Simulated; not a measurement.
# La₂Ce₂O₇: field gradients at two levels of theory

Cell: a computed structure from the Materials Project (it need not be an observed phase).

Space group Fd-3m:1 (No. 227); a = 11.1774 Å.

```
site  Wyckoff  site symmetry       x       y       z
  La      16c           .-3m  0.6250  0.3750  0.8750
  Ce      16d           .-3m  0.3750  0.1250  0.8750
  O9       8a           -43m  0.5000  0.5000  0.0000
 O11      48f           2.mm  0.7806  0.5000  0.0000
```

One atom of each set is listed; the run and its k-mesh use a cell of 22 atoms with edges of 7.90, 7.90, 7.90 Å.

First run. Method: Kohn–Sham DFT, PBE, plane waves and PAW, scalar-relativistic, 420 eV cutoff, Γ-centred 4×4×4 k-points, Fermi–Dirac smearing 0.02 eV.

```
site  V_zz (10²¹ V/m²)     η
  La            -12.00  0.00
  Ce              34.2  0.00
 O11              1.49  0.63
```

Second run. The same atoms and settings, except that the functional is r2SCAN and the cutoff is 500 eV.

Q: What does the second run give?

A: 

| site | V_zz | η | change of V_zz |
| --- | --- | --- | --- |
| La | -12.11 | 0.00 | -0.11 |
| Ce | 34.7 | 0.00 | +0.49 |
| O11 | 1.60 | 0.61 | +0.11 |

The largest change of V_zz is on Ce, from 34.2 to 34.7. In per cent, |V_zz| changes by +1 on La, +1 on Ce, +8 on O (all sites that start above 0.5). Sites without a gradient aren't listed.

Without spin–orbit coupling the gradients at and beside Ce can be off by some per cent, at some sites by more.

Of two timed runs behind this (inputs of 22 atoms), the shorter needed 52 s of wall time and the longer 3 min, on one thread of Arm Neoverse V1. Launch command: `dft run input.yaml --threads 1 --pin off --max-ram 2560MiB --backend cpu --events-out ev --progress --plain --runs-dir out`. The hosts were shared with other jobs. The program was a development build.
